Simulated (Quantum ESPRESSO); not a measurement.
# BaMn2As2 under changes of volume

One of the cells (24.325 Å³/atom); the others are scaled copies at fixed shape and fractional positions:

```xyz
5
Lattice="-2.1318 2.1318 6.6905 2.1318 -2.1318 6.6905 2.1318 2.1318 -6.6905" Properties=species:S:1:pos:R:3 pbc="T T T"
Ba    0.0000    0.0000    0.0000
As    0.0000    0.0000    4.8429
As    0.0000    0.0000    8.5381
Mn    2.1318    0.0000    3.3452
Mn    0.0000    2.1318    3.3452
```

The cell is a database's computed one.

| Quantity | Value |
| --- | --- |
| Program | Quantum ESPRESSO 7.5 |
| Functional | PBEsol |
| Potentials or basis | GBRV 1.5 PBEsol |
| Cutoff | 612 eV |
| Density cutoff | 4898 eV |
| k mesh | 9 × 9 × 9 |
| Occupations | fermi-dirac, width 0.05 eV |
| Spin | collinear spin, ferromagnetic start |
| Starting moments | [0.0, 0.0, 0.0, 4.0, 4.0] μB |

```tsv
volume (Å³/atom)	energy over the lowest point (meV/atom)	pressure (GPa)	moment (μB per cell)
22.866	0.00	-5.0	7.17
23.352	15.70	-5.5	7.43
23.839	?	?	?
24.325	51.90	-6.5	7.87
24.812	72.03	-6.9	8.07
25.298	93.16	-7.2	8.25
```

Question: What does the run at 23.839 Å³/atom give?

Answer: Energy over the lowest point 33.04 meV/atom; pressure -6.0 GPa; moment 7.66 μB per cell.

Worked out: A Birch-Murnaghan fit of order 3 (a polynomial in V^(-2/3)) to the other rows has no minimum within the range. It gives 33.10 meV/atom at 23.839 Å³/atom, against the run's 33.04, and -dE/dV = -6.0 GPa, against -6.0. A parabola through the other rows of the moment, of slope 0.461 μB per Å³/atom there, gives 7.66 μB, against the run's 7.66.

Energies are extrapolated to zero smearing.

Caveats: only a ferromagnetic start was run, and an antiferromagnetic order may lie lower in energy.

Cost: 5 of the runs behind this (PBEsol single point; inputs of 5 atoms) took 8.1 to 8.8 min of wall time each (median 8.7 min), on 2 MPI ranks of Arm Neoverse V2. Launch command: `OMP_NUM_THREADS=1 mpirun -n 2 pw.x -nk 2 -in pw.in > pw.out`. The hosts were shared, so the times are rough.
